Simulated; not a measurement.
Clean, relaxed (100) surface of ZrRu, space group Pm-3m (No. 221) (top face towards +c; atoms held fixed, by place in the list: 1, 2, 3):

```xyz
6
Lattice="3.2701 0.0000 0.0000 0.0000 3.2701 0.0000 0.0000 0.0000 25.1754" Properties=species:S:1:pos:R:3 pbc="T T T"
Zr    1.6351    1.6351    8.5000
Ru    0.0000    0.0000   10.1351
Zr    1.6351    1.6351   11.7701
Ru    0.0000    0.0000   13.3237
Zr    1.6351    1.6351   15.0624
Ru    0.0000    0.0000   16.3664
```

Method: DFT PBE, scalar-relativistic, plane waves, PAW. Plane waves to 420 eV, a k mesh through Γ of 9×9×1 on the computed 6-atom cell and Gaussian smearing (0.10 eV); no spin polarisation. A dipole correction removes the field between periodic images along c.

F (atom) is put at the top (Ru) at (0.00, 0.00) site, one adsorbate per 10.7 Å², and relaxed. The adsorption energy is E(slab + adsorbate) − E(slab) − E(free adsorbate, spin-polarised where open-shell). Heights count from the highest slab atom after relaxation. Bonded neighbours lie within 1.25 times the sum of covalent radii (1.35 for H) and, on that scale, within 12 % of the closest. With the adsorbate the cell is lengthened along c to keep the vacuum.

(1) How strongly does it bind, and where does its anchoring atom end?

(2) How high does its anchoring atom sit over the highest slab atom, and what is the shortest contact with the surface?

(3) The clean face has a work function of 4.12 eV. How does the adsorbate change it?

Each end is the local minimum or symmetric point that its start leads to.

Spin polarisation was left out, and a magnetic state may lie lower.

Answers

(1) -3.87 eV; at (0.00, 0.00), 1 bonded neighbour (Ru).

(2) 1.85 Å; F–Ru 1.85 Å.

(3) By +4.33 eV.

Wall-clock times, where recorded: PBE cell relaxation (2 atoms), 13 s on one thread of Intel Xeon 6975P-C (Granite Rapids); PBE relaxation (4 runs, 6 to 7 atoms), 1.9 to 3.9 min each on one thread (processor not recorded); PBE single point, 8 min on one thread (processor not recorded). This isn't a like-for-like benchmark. Some hosts were shared, so the times are rough. The program was a development build.
